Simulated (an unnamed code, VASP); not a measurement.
VH2: VASP beside the unnamed code

Contents of INCAR:

```
ALGO     = Normal         # electronic algorithm
EDIFF    = 1E-6           # SCF threshold, eV
ENCUT    = 520            # plane-wave cutoff, eV
GGA      = PE             # functional
ISIF     = 2              # what is computed and relaxed
ISMEAR   = 0              # smearing method
LASPH    = T              # aspherical terms in the spheres
LCHARG   = F              # write CHGCAR
LREAL    = F              # projectors in reciprocal space
LWAVE    = F              # write WAVECAR
NBANDS   = 14             # bands
NELM     = 100            # most SCF steps
PREC     = Accurate       # precision mode
SIGMA    = 0.1            # smearing width, eV
```

Contents of KPOINTS:

```
k-points
0
Gamma
  8 8 8
```

File POSCAR:

```
VH2
1.0
    0.0000000000      2.0975787600      2.0975787600
    2.0975787600      0.0000000000      2.0975787600
    2.0975787600      2.0975787600      0.0000000000
V H
1 2
Direct
    0.0000000000      0.0000000000      0.0000000000
    0.7500000000      0.7500000000      0.7500000000
    0.2500000000      0.2500000000      0.2500000000
```

Input for the unnamed code:

```yaml
crystal:
  lattice:
    - [0.0, 2.09757876, 2.09757876]
    - [2.09757876, 0.0, 2.09757876]
    - [2.09757876, 2.09757876, 0.0]
  atoms:
    - { symbol: V, position: [0.0, 0.0, 0.0] }
    - { symbol: H, position: [0.75, 0.75, 0.75] }
    - { symbol: H, position: [0.25, 0.25, 0.25] }
basis:
  ecutwfc: 420
kpoints:
  mp_grid: { grid: [8, 8, 8] }
hamiltonian:
  xc: pbe
scf:
  occupations: { method: gaussian, width: 0.1 }
  lower_state_search: "off"
output:
  forces: true
  stress: true
  eigenvalues: true
```

Alike in both runs: task single point; functional PBE; k mesh 8 × 8 × 8; occupations gaussian, width 0.1 eV; no spin polarisation.

|  | VASP | unnamed code |
| --- | --- | --- |
| version | VASP 6.6.1 | unnamed code |
| potentials or method | VASP PAW PBE potentials, release 64 (V_sv, H) | scalar-relativistic, plane waves, PAW |
| plane-wave cutoff (eV) | 520 | 420 |
| valence electrons in the cell | 15 | 15 |

```tsv
	VASP	unnamed code	unnamed code less VASP
gap on the k mesh at the Fermi level (eV)	none	none	-
pressure (GPa)	2.2	2.1	-0.12
```

A gap of «none» marks a metal or a gap that the smearing closes. The functional is the same, so the differences come from potentials, cutoffs and numerics.

Run times:

|  | VASP | unnamed code |
| --- | --- | --- |
| wall time | not given | 0.37 s |
| run on | 1 core | 1 thread |
| processor | Intel Xeon 6975P-C (Granite Rapids) | Intel Xeon 6975P-C (Granite Rapids) |
| launch command | `mpirun -np 1 vasp_std > vasp.out` | `dft run input.yaml --threads 1 --pin off --max-ram 2048MiB --backend cpu --events-out ev --progress --plain --runs-dir out` |

Each run was timed once on a host shared with other jobs, which can slow it. A run may also have computed things that aren't shown. The unnamed code was a development build. These times show the scale of the cost.
